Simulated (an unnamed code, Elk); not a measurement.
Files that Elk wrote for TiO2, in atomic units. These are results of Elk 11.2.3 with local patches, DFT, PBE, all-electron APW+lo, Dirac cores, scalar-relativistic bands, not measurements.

```xyz
6
Lattice="4.5940 0.0000 0.0000 0.0000 4.5940 0.0000 0.0000 0.0000 2.9590" Properties=species:S:1:pos:R:3 pbc="T T T"
Ti    0.0000    0.0000    0.0000
Ti    2.2970    2.2970    1.4795
O     1.4058    1.4058    0.0000
O     0.8912    3.7028    1.4795
O     3.1882    3.1882    0.0000
O     3.7028    0.8912    1.4795
```

The cell comes from COD entry 9007432, which wasn't checked; take it as a given geometry.

Numerical set-up: a Γ-centred 5×5×8 k mesh, Fermi–Dirac smearing of 0.0544 eV, R·Kmax = 7.5 on the mean sphere radius, lmax = 10, no spin polarisation; the unnamed code's LAPW agrees with Elk's plain run of this crystal within 0.15 eV in the gap (where the two part, Elk's levels and gaps are left out).

EVALCORE.OUT

```
Species :    1 (Ti), atom :    1
 n =  1, l =  0, k =  1 :   -178.4484795    
 n =  2, l =  0, k =  1 :   -19.30307599    
 n =  2, l =  1, k =  1 :   -16.03634231    
 n =  2, l =  1, k =  2 :   -15.82435460    
Species :    1 (Ti), atom :    2
 n =  1, l =  0, k =  1 :   -178.4484795    
 n =  2, l =  0, k =  1 :   -19.30307599    
 n =  2, l =  1, k =  1 :   -16.03634231    
 n =  2, l =  1, k =  2 :   -15.82435460    
Species :    2 (O), atom :    1
 n =  1, l =  0, k =  1 :   -18.30448347    
Species :    2 (O), atom :    2
 n =  1, l =  0, k =  1 :   -18.30448347    
Species :    2 (O), atom :    3
 n =  1, l =  0, k =  1 :   -18.30448347    
Species :    2 (O), atom :    4
 n =  1, l =  0, k =  1 :   -18.30448347
```

The reference level, the valence-band top, lies at 0.23263 Ha. How far below it, in eV, is the 2s level of the first atom?

531.59 eV.

Wall times with 6 atoms in the input: unnamed code, 57 s on 2 threads of Intel Xeon Platinum 8488C (Sapphire Rapids). The hosts were shared with other jobs. The unnamed code was a development build.
